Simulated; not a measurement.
The system is LaAlGe.

```
La Ge Al
1.0
    -2.16800    2.16800    7.41400
     2.16800   -2.16800    7.41400
     2.16800    2.16800   -7.41400
La Ge Al
2 2 2
Direct
  0.50000 0.00000 0.50000
  0.75000 0.75000 0.00000
  0.91600 0.41600 0.50000
  0.16600 0.16600 0.00000
  0.08230 0.58230 0.50000
  0.33230 0.33230 0.00000
```

```yaml
Program: an electronic-structure code
Task: relaxation of cell and atoms
Functional: PBEsol
Dispersion: D3(BJ)
Potentials_or_basis: built-in PAW
Cutoff: "420 eV (not typed: the program's choice for these potentials)"
k_mesh: 9 × 9 × 9
Occupations: fermi-dirac, width 0.05 eV
Spin: no spin polarisation
```

At the start: volume 23.23 Å³/atom.

**Question.** Where does the relaxation end?

**Answer.** It ends after 5 steps and the volume is 21.98 Å³/atom (-5.4 %); space group I4_1md (No. 109, to 0.05 Å).

The path:
```csv
step,energy change (eV),largest force (eV/Å),volume (Å³)
1,0.0000,0.0818,139.39
2,-0.0965,0.0344,129.67
3,-0.1062,0.0078,132.10
4,-0.1064,0.0090,131.86
5,-0.1055,0.0090,131.86
```

Final structure:
```
La Ge Al
1.0
    -2.12370    2.12370    7.30933
     2.12370   -2.12370    7.30933
     2.12370    2.12370   -7.30933
La Ge Al
2 2 2
Direct
  0.49906 0.99906 0.50000
  0.74906 0.74906 0.00000
  0.91637 0.41637 0.50000
  0.16637 0.16637 0.00000
  0.08287 0.58287 0.50000
  0.33287 0.33287 0.00000
```

Caveat: the plane-wave basis is chosen anew once the cell has moved, so the energies of steps on either side of that aren't comparable; pairwise dispersion overbinds metals, which lowers pressure and volume; the PAW data sets come from PBE, with cores solved anew for the run's functional, which leaves a small shift of forces and pressure.

Timing: the PBEsol+D3(BJ) cell relaxation behind this (6 atoms in its input) took 2.4 min (wall time) on 2 threads of Arm Neoverse V1, with a peak memory of 0.59 GiB. Launch command: `dft run input.yaml --threads 2 --pin off --max-ram 5632MiB --backend cpu --events-out ev --progress --plain --runs-dir out`. The host was shared, so the time is rough. The program was a development build.
